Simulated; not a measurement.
## Li2GeF6: field gradients at two levels of theory

Cell: a structure deposited in the COD, ions relaxed with PBE at fixed cell.

Space group P321 (No. 150); a = 8.4100, c = 4.6200 Å, γ = 120.00°.

```csv
site,Wyckoff,site symmetry,x,y,z
Li1,3f,.2.,0.7026,0.7026,0.5000
Li4,3e,.2.,0.3673,0.3673,0.0000
Ge7,1a,32.,0.0000,0.0000,0.0000
Ge8,2d,3..,0.3333,0.6667,0.5112
F10,6g,1,0.0968,0.8900,0.7783
F16,6g,1,0.2231,0.7634,0.2883
F22,6g,1,0.4513,0.5787,0.7351
```

One atom of each set is listed.

First run. Method: Kohn–Sham DFT, PBE, plane waves and PAW, scalar-relativistic, 420 eV cutoff, Γ-centred 3×3×5 k-points, Fermi–Dirac smearing 0.02 eV.

```json
{"site": "Li1", "V_zz (10²¹ V/m²)": "-0.027", "η": "0.69"}
{"site": "Li4", "V_zz (10²¹ V/m²)": "-0.033", "η": "0.98"}
{"site": "Ge7", "V_zz (10²¹ V/m²)": "0.78", "η": "0.00"}
{"site": "Ge8", "V_zz (10²¹ V/m²)": "0.69", "η": "0.00"}
{"site": "F10", "V_zz (10²¹ V/m²)": "13.50", "η": "0.28"}
{"site": "F16", "V_zz (10²¹ V/m²)": "13.70", "η": "0.29"}
{"site": "F22", "V_zz (10²¹ V/m²)": "13.87", "η": "0.27"}
```

Second run. The same atoms and settings, except that the gradients are read without the response of the frozen cores to their surroundings (frozen_core: stored), which the first run includes.

Problem. What does the second run give?

Solution. 

```tsv
site	V_zz	η	change of V_zz
Li1	-0.027	0.69	0.00
Li4	-0.033	0.98	0.00
Ge7	0.76	0.00	-0.02
Ge8	0.73	0.00	+0.04
F10	13.81	0.28	+0.31
F16	14.01	0.29	+0.31
F22	14.18	0.27	+0.31
```

The largest change of V_zz is on F22, from 13.87 to 14.18. In per cent, |V_zz| changes by -3 to +6 on Ge, +2 on F (all sites that start above 0.5).

Of two timed runs behind this (inputs of 27 atoms), the shorter needed 81 s of wall time and the longer 5.2 min, on one thread of Arm Neoverse V1. Launch command: `dft run input.yaml --threads 1 --pin off --max-ram 3072MiB --backend cpu --events-out ev --progress --plain --runs-dir out`. The hosts were shared with other jobs. The program was a development build.
